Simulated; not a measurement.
**MgSc: response to biaxial strain in the a-b plane**

One table from this session's results is given with a row withheld; the runs are named, their logs left out.

Method: DFT PBEsol, scalar-relativistic, plane waves, PAW.

2 further runs of the same task are left out: 2 set aside as unsound or not needed.

### The structure to begin with

The structure is cubic, space group Pm-3m (No. 221). The conventional cell has a = 3.563 Å, b = 3.563 Å, c = 3.563 Å, α = 90.00°, β = 90.00°, γ = 90.00°. Around Mg (site symmetry m-3m) lie 8 Sc at 3.09 Å. Sc (site symmetry m-3m) is surrounded by 8 Mg at 3.09 Å.

Coordinates:

```
CELL_PARAMETERS angstrom
3.56312 0.00000 0.00000
0.00000 3.56312 0.00000
0.00000 0.00000 3.56312
ATOMIC_POSITIONS crystal
Mg 0.00000 0.00000 0.00000
Sc 0.50000 0.50000 0.50000
```

It goes back to an entry of the Materials Project, which need not be the stable form.

This cell was relaxed beforehand with the same method: volume 22.62 Å³/atom, gap on the mesh none (metal).

The unstrained cell comes from an earlier run at this level (2 atoms, E(σ→0) -4023.4821 eV, gap none (metal)).

Set-up of the first run:

File input.yaml:

```yaml
crystal:
  lattice:
    - [3.5274911661, 0.0, 0.0]
    - [0.0, 3.5274911661, 0.0]
    - [0.0, 0.0, 3.5845011243]
  atoms:
    - { symbol: Mg, position: [0.0, 0.0, 0.0] }
    - { symbol: Sc, position: [0.5, 0.5, 0.5] }
basis:
  ecutwfc: 420
kpoints:
  mp_grid: { grid: [12, 12, 12] }
hamiltonian:
  xc: pbesol
scf:
  occupations: { method: gaussian, width: 0.1 }
output:
  forces: true
  stress: true
  eigenvalues: true
relax:
  adjacent_minimum: "off"
  f_tol: 0.008
  max_steps: 40
  cell: { stress_tol: 0.05, fix: [a, b, gamma] }
```

Steps of the session up to this table: At -1.0 %; Strain +1.0 %; The cell strained by -2.0 %; The cell strained by +2.0 %; The cell strained by -3.0 %; Strain +3.0 %.

One of the session's tables, all rows but one given; the rest of the session is left out.

Lengths are those of the vectors of the cell that was run; stresses in GPa:

```
strain (%)  ΔE (meV/atom)  a (Å)  b (Å)  c (Å)
      -3.0            4.9  3.456  3.456  3.735
      -2.0            2.1  3.492  3.492  3.672
      -1.0            0.5  3.527  3.527  3.615
      +0.0            0.0  3.563  3.563  3.563
      +1.0            0.7  3.599  3.599  3.517
      +2.0              ?      ?      ?      ?
      +3.0            7.1  3.670  3.670  3.438
```

Estimate the missing values for strain (%) = +2.0.

Worked estimate for «ΔE (meV/atom)». A straight line through the neighbours (1.0, 0.7) and (3.0, 7.1) gives 0.7 + (7.1 − 0.7) × (2.0 − 1.0) / (3.0 − 1.0) = 3.9; a parabola fitted to 3 rows on both sides gives 3.1.

The run gave: ΔE (meV/atom): 3.1; a (Å): 3.634; b (Å): 3.634; c (Å): 3.476. In «ΔE (meV/atom)» the line misses by +0.8 and the parabola by 0.0.

ΔE is over the unstrained cell. Stress in GPa, positive in compression, on the Cartesian axes of the input. 

Wall times with 2 atoms in the input: PBEsol single point, 4.1 s; PBEsol cell relaxation (7 runs), 20 to 50 s each. They ran on one thread (processor not recorded). The times give a sense of scale, and aren't a controlled comparison. The program was a development build.
